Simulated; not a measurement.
## Si3SnMo12: course of a relaxation

Computed with DFT PBE, scalar-relativistic, plane waves, PAW. Settings: 420 eV cutoff, 6×6×6 k-mesh, Gaussian smearing of 0.10 eV, no spin polarisation.

What was changed: 1 of 4 Si sites taken by Sn, cell and atoms relaxed.

Command:

```bash
dft run input.yaml --threads 2 --pin off --max-ram 5120MiB --backend cpu --events-out ev --progress --plain --runs-dir out
```

Input:

```yaml
crystal:
  lattice:
    - [-4.9593783294, 4.9593783294, 0.0]
    - [0.0, 4.9593783294, -4.9593783294]
    - [-4.9593783294, 0.0, -4.9593783294]
  atoms:
    - { symbol: Si, position: [0.75, 0.75, 0.75] }
    - { symbol: Sn, position: [0.25, 0.25, 0.25] }
    - { symbol: Si, position: [0.5, 0.5, 0.5] }
    - { symbol: Si, position: [0.0, 0.0, 1.0] }
    - { symbol: Mo, position: [0.875, 0.625, 0.125] }
    - { symbol: Mo, position: [0.375, 0.125, 0.625] }
    - { symbol: Mo, position: [0.125, 0.375, 0.875] }
    - { symbol: Mo, position: [0.625, 0.875, 0.375] }
    - { symbol: Mo, position: [0.625, 0.125, 0.875] }
    - { symbol: Mo, position: [0.125, 0.625, 0.375] }
    - { symbol: Mo, position: [0.375, 0.875, 0.125] }
    - { symbol: Mo, position: [0.875, 0.375, 0.625] }
    - { symbol: Mo, position: [0.875, 0.125, 0.375] }
    - { symbol: Mo, position: [0.375, 0.625, 0.875] }
    - { symbol: Mo, position: [0.625, 0.375, 0.125] }
    - { symbol: Mo, position: [0.125, 0.875, 0.625] }
basis:
  ecutwfc: 420
kpoints:
  mp_grid: { grid: [6, 6, 6] }
hamiltonian:
  xc: pbe
scf:
  occupations: { method: gaussian, width: 0.1 }
output:
  forces: true
  stress: true
  eigenvalues: true
relax:
  adjacent_minimum: "off"
  f_tol: 0.015
  max_steps: 60
  cell: { stress_tol: 0.15 }
```

F is the free energy. Steps run on the plane waves of an earlier cell, but the last one, and at times one on the way, on a freshly chosen basis, so a repeated geometry can differ a little in energy.

At step 2 the energy rises: a step can overshoot before the optimiser corrects it.

Steps:

```csv
step,F − F(1) (eV),largest force component (eV/Å),V (Å³/atom),P (GPa)
1,0.0000,0.975,15.247,0.57
2,0.5825,1.661,15.340,2.52
3,-0.4058,0.182,15.367,-1.50
4,-0.4191,0.105,15.264,0.12
5,-0.4224,0.005,15.272,0.01
6,-0.4226,0.005,15.272,0.00
```

Relaxed structure:

```
CELL_PARAMETERS angstrom
-4.96208 4.96208 0.00000
0.00000 4.96208 -4.96208
-4.96208 0.00000 -4.96208
ATOMIC_POSITIONS crystal
Si 0.75000 0.75000 0.75000
Sn 0.25000 0.25000 0.25000
Si 0.50000 0.50000 0.50000
Si 0.00000 0.00000 0.00000
Mo 0.86655 0.63345 0.12076
Mo 0.37924 0.12076 0.63345
Mo 0.12076 0.37924 0.86655
Mo 0.63345 0.86655 0.37924
Mo 0.63345 0.12076 0.86655
Mo 0.12076 0.63345 0.37924
Mo 0.37924 0.86655 0.12076
Mo 0.86655 0.37924 0.63345
Mo 0.86655 0.12076 0.37924
Mo 0.37924 0.63345 0.86655
Mo 0.63345 0.37924 0.12076
Mo 0.12076 0.86655 0.63345
```

Symmetry: Fm-3, No. 202, cubic system. The conventional cell has a = 9.924 Å, b = 9.924 Å, c = 9.924 Å, α = 90.00°, β = 90.00°, γ = 90.00°. Si (site symmetry m-3) has 12 Mo at 2.73 Å as nearest neighbours. Sn (site symmetry m-3) is surrounded by 12 Mo at 2.84 Å. Si (site symmetry 23) is surrounded by 12 Mo at 2.77 Å. Around Mo (site symmetry m) lie 2 Mo at 2.44 to 2.52 Å and 3 Si at 2.73 to 2.77 Å and 1 Sn at 2.84 Å.

The run converged. Time: 100 s on 2 threads of Intel(R) Xeon(R) Platinum 8259CL CPU @ 2.50GHz (Skylake/Cascade Lake) (shared host), peak memory 0.98 GiB.